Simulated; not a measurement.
**PbS with Te replacing S — gradients around a point defect**

Defect: Te replacing S, neutral cell, 24 atoms; a supercell of PbS (space group Cmcm) built from a computed structure from the Materials Project (it need not be an observed phase), with the ions relaxed around the defect (PBE).

Space group Amm2 (No. 38); a = 8.5586, b = 12.4797, c = 11.9826 Å.

| site | Wyckoff | site symmetry | x | y | z |
| --- | --- | --- | --- | --- | --- |
| Pb1 | 2b | mm2 | 0.5000 | 0.5000 | 0.7069 |
| Pb2 | 2a | mm2 | 0.0000 | 0.5000 | 0.7025 |
| Pb3 | 4e | m.. | 0.5000 | 0.6683 | 0.2027 |
| Pb4 | 4d | m.. | 0.0000 | 0.6622 | 0.2071 |
| Pb7 | 4c | .m. | 0.7455 | 0.5000 | 0.9624 |
| Pb9 | 8f | 1 | 0.7627 | 0.6762 | 0.4652 |
| Te | 2b | mm2 | 0.5000 | 0.5000 | 0.4542 |
| S14 | 2a | mm2 | 0.0000 | 0.5000 | 0.4758 |
| S15 | 4e | m.. | 0.5000 | 0.6675 | 0.9748 |
| S16 | 4d | m.. | 0.0000 | 0.6576 | 0.9816 |
| S19 | 4c | .m. | 0.7477 | 0.5000 | 0.1882 |
| S21 | 8f | 1 | 0.7520 | 0.6675 | 0.6915 |

One atom of each set is listed; the run and its k-mesh use a cell of 24 atoms with edges of 8.65, 11.98, 8.56 Å.

Level of theory: DFT, PBE, plane waves and PAW, scalar-relativistic, 420 eV cutoff, Γ-centred 3×3×2 k-points, Fermi–Dirac smearing 0.01 eV.

C_Q = eQV_zz/h, which is 24.18 MHz for Q = 1 b and V_zz = 10²¹ V/m²; η = (V_xx − V_yy)/V_zz.

Moments used: Q(33S) = -69.40 mb. A dash for C_Q marks nuclei without such a moment.

The last gradient column comes from a run on the pure host: its own cell of 4 atoms at the same lattice, PBE, 8×8×8 k-points, ions relaxed with PBE. Small differences can come from the two k-meshes.

Task: What gradients do the nuclei at and around the defect feel?

Result: The run is not spin-polarised.

| site | atoms alike | distance (Å) | to the next image (Å) | V_zz (10²¹ V/m²) | η | C_Q (MHz) | V_zz (η) in the pure host |
| --- | --- | --- | --- | --- | --- | --- | --- |
| Te | 1 | 0.00 | 8.56 | 4.90 | 0.35 | – | S -0.40 (0.86) |
| Pb1 | 1 | 3.03 | 6.91 | -20.2 | 0.13 | – | -19.93 (0.14) |
| Pb9 | 4 | 3.15 | 6.68 | 14.49 | 0.67 | – | -19.93 (0.14) |
| Pb3 | 2 | 3.67 | 5.10 | -16.41 | 0.08 | – | -19.93 (0.14) |
| S19 | 2 | 3.83 | 7.16 | 0.83 | 0.16 | -1.40 | -0.40 (0.86) |
| S21 | 4 | 4.14 | 5.64 | 0.79 | 0.52 | -1.32 | -0.40 (0.86) |
| S16 | 2 | 6.06 | 6.06 | -1.10 | 0.12 | 1.84 | -0.40 (0.86) |
| Pb7 | 2 | 6.26 | 6.44 | -20.5 | 0.12 | – | -19.93 (0.14) |

The nearest sites are listed, then the nearest (where missing) and the farthest of each element: 8 of 12 sites, with |V_zz| up to 19.11 on the others.

Against the pure host, among the host's own atoms, the gradient tensor moves most on Pb9 at 3.15 Å, by 12.34 along its most changed direction (V_zz from -19.93 to 14.49, now along another axis); on Pb7, the farthest listed (6.26 Å), it moves by 1.83. On Pb9, S19 and S21 the largest value lies along another axis than in the host, so the two V_zz can't be compared directly.

The impurity has 7 Pb at 3.03–3.67 Å.

The defect repeats with the cell of 24 atoms, so it feels its images. S16 and Pb7 lie about as near to a second image as to the first, so V_zz and η there (zeros too) aren't those beside a lone defect. The relaxation keeps the site symmetry mm2 of the start, so the impurity can move only along its axis; a start off the site could end lower. Spin–orbit coupling is left out, which by the program's warning shifts gradients at and beside heavy atoms such as Pb by some per cent, and by up to a factor of two.

The relaxation (6 steps) took 6.3 min of wall time (6.3 min of CPU time) and 1.4 GiB at its peak, on 1 thread of Arm Neoverse V2 (aarch64; 8 cores open to the job, memory cap 3.0 GiB, no GPU), a shared host with a load of 0.4 a core.
